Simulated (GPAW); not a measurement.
The system is SiC (Moissanite).

```
CELL_PARAMETERS angstrom
3.07600 0.00000 0.00000
-1.53800 2.66389 0.00000
0.00000 0.00000 5.04800
ATOMIC_POSITIONS crystal
Si 0.66667 0.33333 0.50000
Si 0.33333 0.66667 0.00000
C 0.66667 0.33333 0.88500
C 0.33333 0.66667 0.38500
```

| Property | Result |
| --- | --- |
| Program | GPAW 26.7.0 |
| Task | relaxation of cell and atoms |
| Functional | revPBE |
| Dispersion | D4 |
| Potentials or basis | the program's PAW data sets (release 1.2.1) made for this functional |
| Cutoff | 800 eV |
| Basis | pw |
| k mesh | 7 × 7 × 4 |
| Occupations | fermi-dirac, width 0.05 eV |
| Spin | no spin polarisation |

At the start: pressure -1.5 GPa; volume 10.34 Å³/atom.

Q: Where does the relaxation end?

A: Over 7 steps the energy falls by 9.5 meV/atom and the volume is 10.25 Å³/atom (-0.8 %); space group P6_3mc (No. 186, to 0.05 Å).

Step by step:
| step | energy change (eV) | largest force (eV/Å) | pressure (GPa) | volume (Å³) |
| --- | --- | --- | --- | --- |
| 1 | 0.0000 | 0.7527 | -1.48 | 41.36 |
| 2 | -0.0264 | 0.4215 | -1.49 | 41.32 |
| 3 | -0.0373 | 0.0643 | -1.09 | 41.22 |
| 4 | -0.0377 | 0.0033 | -0.97 | 41.20 |
| 5 | -0.0380 | 0.0222 | -0.67 | 41.15 |
| 6 | -0.0381 | 0.0259 | -0.12 | 41.05 |
| 7 | -0.0382 | 0.0096 | 0.04 | 41.02 |

Final structure:
```cif
data_structure
_symmetry_space_group_name_H-M 'P 1'
_symmetry_Int_Tables_number 1
_cell_length_a 3.0673
_cell_length_b 3.0673
_cell_length_c 5.0339
_cell_angle_alpha 90.000
_cell_angle_beta 90.000
_cell_angle_gamma 120.000
_cell_volume 41.02
loop_
_atom_site_label
_atom_site_type_symbol
_atom_site_fract_x
_atom_site_fract_y
_atom_site_fract_z
_atom_site_occupancy
Si1 Si 0.66667 0.33333 0.50461 1
Si2 Si 0.33333 0.66667 0.00461 1
C1 C 0.66667 0.33333 0.88039 1
C2 C 0.33333 0.66667 0.38040 1
```

Caveat: the real-space grid changes only in steps as the cell moves.

The revPBE+D4 cell relaxation behind this (4 atoms in its input) took 4.7 min of wall time on one thread of Arm Neoverse N1. The host was shared with other jobs.
